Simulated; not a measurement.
**Ge: equation of state with PBE**

Crystal: Ge.

```
CELL_PARAMETERS angstrom
0.00000 2.82891 2.82891
2.82891 0.00000 2.82891
2.82891 2.82891 0.00000
ATOMIC_POSITIONS crystal
Ge 0.75000 0.75000 0.75000
Ge 0.50000 0.50000 0.50000
```

```json
{
 "Program": "unnamed code",
 "Task": "equation of state",
 "Functional": "PBE",
 "Potentials or basis": "NC",
 "Cutoff": "1061 eV",
 "Density cutoff": "4245 eV",
 "k mesh": "8 × 8 × 8",
 "Occupations": "fermi-dirac, width 0.05 eV",
 "Spin": "no spin polarisation"
}
```

The equilibrium volume is 23.94 Å³/atom (rough: see the caveat). The bulk modulus is 58 GPa (rough).

Energy against volume, from the lowest point:
```
volume (Å³/atom)  energy (meV/atom)
          21.281              67.15
          21.733              44.33
          22.186              26.92
          22.639              14.28
          23.092               5.81
          23.545               1.17
          23.997               0.00
```

All runs of the series together: 11 s on 2 threads of Arm Neoverse V2 (shared host).

Caveat: the minimum lies near or beyond the end of the volumes run.
